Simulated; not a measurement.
Method: DFT PBE, scalar-relativistic, plane waves, PAW. Settings: cutoff 420 eV, Γ-centred meshes spaced at most about 0.3 Å⁻¹, and about 0.25 Å⁻¹ or finer for metals (2π included), Gaussian smearing. No spin polarisation.

Each guess is relaxed in cell and atoms at zero pressure, on a coarse mesh first where it starts far from rest and then on a converged one. The steps can't lower the symmetry of the start, but it can rise. Energies are static (0 K, no zero-point motion).

This guess for Ta3Sn isn't its lowest structure:

```cif
data_structure
_symmetry_space_group_name_H-M 'Im-3m'
_symmetry_Int_Tables_number 229
_cell_length_a 5.7687
_cell_length_b 5.7687
_cell_length_c 5.7687
_cell_angle_alpha 90.000
_cell_angle_beta 90.000
_cell_angle_gamma 90.000
_cell_volume 191.97
loop_
_atom_site_label
_atom_site_type_symbol
_atom_site_symmetry_multiplicity
_atom_site_Wyckoff_symbol
_atom_site_fract_x
_atom_site_fract_y
_atom_site_fract_z
_atom_site_occupancy
Ta1 Ta 6 b 0.50000 0.00000 0.00000 1
Sn1 Sn 2 a 0.00000 0.00000 0.00000 1
```

**Question.** What does it relax into?

**Answer.** Im-3m at 24.0 Å³/atom → Im-3m at 21.9 Å³/atom. Conventional cell: a = 5.595 Å. Around Ta lie 2 Sn at 2.80 Å and 4 Ta at 2.80 Å; Sn is surrounded by 6 Ta at 2.80 Å.

```cif
data_structure
_symmetry_space_group_name_H-M 'Im-3m'
_symmetry_Int_Tables_number 229
_cell_length_a 5.5949
_cell_length_b 5.5949
_cell_length_c 5.5949
_cell_angle_alpha 90.000
_cell_angle_beta 90.000
_cell_angle_gamma 90.000
_cell_volume 175.14
loop_
_atom_site_label
_atom_site_type_symbol
_atom_site_symmetry_multiplicity
_atom_site_Wyckoff_symbol
_atom_site_fract_x
_atom_site_fract_y
_atom_site_fract_z
_atom_site_occupancy
Ta1 Ta 6 b 0.50000 0.00000 0.00000 1
Sn1 Sn 2 a 0.00000 0.00000 0.00000 1
```

**Question.** How far does this end lie above the lowest form of Ta3Sn relaxed in the same way, and what is that form?

**Answer.** It lies 1.18 eV/atom above the lowest of the 9 forms computed, a structure that the Crystallography Open Database (COD) lists, of the A15 type. Space group Pm-3n (No. 223), cubic, a = 5.320 Å. Ta has 2 Ta at 2.66 Å, 4 Sn at 2.97 Å and 8 Ta at 3.26 Å; around Sn lie 12 Ta at 2.97 Å. That form has 18.8 Å³/atom and no gap on its mesh, nor has the guess's end. Counting all near atoms (those within 1.25 times the shortest distance at each site; a plus sign parts nearer from farther groups), the guess's end has Ta 6, Sn 6 and the lowest form has Ta 2+12, Sn 12.

Spin–orbit coupling, which can matter for Ta, is left out. Some structure types and database cells were kept out of the candidates from the start, so a known form may be missing.
